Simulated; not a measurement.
Runs of the program on PbS. It takes space group Cmcm (No. 63, orthorhombic). The conventional cell has a = 4.160 Å, b = 11.983 Å, c = 4.279 Å, α = 90.00°, β = 90.00°, γ = 90.00°. Pb (site symmetry m2m) has 5 S at 2.69 to 2.99 Å as nearest neighbours. S (site symmetry m2m) has 5 Pb at 2.69 to 2.99 Å as nearest neighbours. Measurements of this composition are mostly on another form, of space group No. 225.

| task | level | cell | k mesh | smearing | atoms under strain | points for each segment of the path | gap on the mesh (eV) | pressure (GPa) | relaxed volume (Å³/atom) | largest force (eV/Å) |
| --- | --- | --- | --- | --- | --- | --- | --- | --- | --- | --- |
| elastic constants | PBEsol | as given | 5 × 5 × 5 | fixed | clamped | - | (b) | -1.8 | - | 0.03 |
| band structure | RPBE | as given | 7 × 7 × 6 | fermi-dirac 0.05 eV | - | 14 | 1.34 | 3.0 | - | 0.13 |
| relaxation of cell and atoms | revPBE | relaxed | 7 × 7 × 6 | fermi-dirac 0.05 eV | - | - | 1.72 | 0.0 | 40.05 | - |
| single point | PBE | as given | 7 × 7 × 6 | gaussian 0.012 eV | - | - | 1.25 | 1.1 | - | 0.10 |
| band structure | BLYP | as given | 7 × 7 × 6 | fermi-dirac 0.05 eV | - | 14 | 1.31 | 4.7 | - | 0.22 |
| single point | PBE | as given | 7 × 7 × 6 | gaussian 0.011 eV | - | - | 1.25 | 1.1 | - | 0.10 |
| relaxation of cell and atoms | PBE+D4 | relaxed | 7 × 7 × 6 | fermi-dirac 0.05 eV | - | - | (a) | 0.0 | (c) | - |
| relaxation of cell and atoms | BLYP | relaxed | 7 × 7 × 6 | fermi-dirac 0.05 eV | - | - | 1.73 | 0.0 | 46.67 | - |

Alike in all rows: potentials or basis built-in PAW; no spin polarisation; cutoff (eV) 420.

Question: Fill in the values left out.

Answer: (a) 1.23; (b) 1.13; (c) 25.56.

Caveats: spin-orbit coupling is left out, which as a rule narrows the gap of such compounds by several tenths of an eV; odd divisions of the mesh miss points on the zone boundary, where band edges often lie, so the gap on the mesh can be too wide (some runs); the PAW data sets come from PBE, with cores solved anew for the run's functional, which leaves a small shift of forces and pressure (some runs); the plane-wave basis is chosen anew once the cell has moved, so the energies of steps on either side of that aren't comparable (some runs); the k mesh misses the band edges, so the gap on the mesh is wider than the one along the path (some runs); the volume moved by over 15 % (some runs).

A k mesh can miss the band edges, and the runs leave out spin-orbit coupling on Pb.

Wall times with 4 atoms in the input: PBE single point (2 runs), 17 to 26 s each; BLYP band structure, 23 s; RPBE band structure, 34 s; PBEsol elastic-constant run, 61 s; PBE+D4 cell relaxation, 72 s; revPBE cell relaxation, 3.4 min; BLYP cell relaxation, 5.8 min. They ran on 2 threads of AMD EPYC (Zen 3). Launch command: `dft run input.yaml --threads 2 --pin off --max-ram 5632MiB --backend cpu --events-out ev --progress --plain --runs-dir out`. This isn't a like-for-like benchmark. The hosts were shared, and the program was a development build.
